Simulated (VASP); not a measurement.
Set up this calculation in VASP 6.6.1, as the native input.

```
Task                   : relaxation of cell and atoms
Functional             : PBE
Potentials or basis    : VASP PAW PBE potentials, release 64 (Cu, Cl)
Cutoff                 : 600 eV
k mesh                 : 12 × 12 × 12
Occupations            : gaussian, width 0.02 eV
Spin                   : no spin polarisation
Dipole correction      : no
Further INCAR settings : ALGO = Fast; EDIFF = 1e-06; IBRION = 2; EDIFFG = -0.005; NSW = 100; ISIF = 3
```

The structure of CuCl lies in POSCAR:

```
CuCl
1.0
    1.9052976451      1.1000241083      3.0543332198
   -1.9052976451      1.1000241083      3.0543332198
    0.0000000000     -2.2000482165      3.0543332198
Cu Cl
1 1
Direct
    0.0113060300      0.0113060300      0.0113060300
    0.7556926400      0.7556926400      0.7556926400
```

The cell is a database's computed one.

One way to write it, as run:

INCAR

```
PREC     = Accurate       # precision mode
ENCUT    = 600            # plane-wave cutoff, eV
EDIFF    = 1E-6           # SCF threshold, eV
ISMEAR   = 0              # smearing method
SIGMA    = 0.02           # smearing width, eV
LREAL    = F              # projectors in reciprocal space
LASPH    = T              # aspherical terms in the spheres
NELM     = 100            # most SCF steps
ALGO     = Fast           # electronic algorithm
ISIF     = 3              # what is computed and relaxed
LWAVE    = F              # write WAVECAR
LCHARG   = F              # write CHGCAR
GGA      = PE             # functional
IBRION   = 2              # ionic algorithm
NSW      = 100            # ionic steps
EDIFFG   = -0.005         # ionic threshold
```

KPOINTS

```
regular mesh
0
Gamma
  12 12 12
```

Potentials or basis: VASP PAW PBE potentials, release 64 (Cu, Cl).

Run with:

```sh
$ cat potpaw_PBE.64/Cu/POTCAR potpaw_PBE.64/Cl/POTCAR > POTCAR
$ mpirun -np 1 vasp_std > vasp.out
```

It gave:

```json
{
  "Relaxed volume": "20.03 Å³/atom",
  "Relaxed cell": "a = 3.839 Å, b = 3.839 Å, c = 3.839 Å, α = 60.05°, β = 60.05°, γ = 60.05°",
  "Space group after relaxing (to 0.05 Å)": "F-43m (No. 216)",
  "Energy gained by relaxing": "5.7 meV/atom",
  "Ionic steps": "56",
  "Pressure after relaxing": "0.0 GPa",
  "Band gap on the k mesh": "0.52 eV, direct"
}
```

Wall time 36 min on 1 thread of Intel(R) Xeon(R) Platinum 8488C (Sapphire Rapids), with other jobs on the host, peak memory 0.29 GiB.
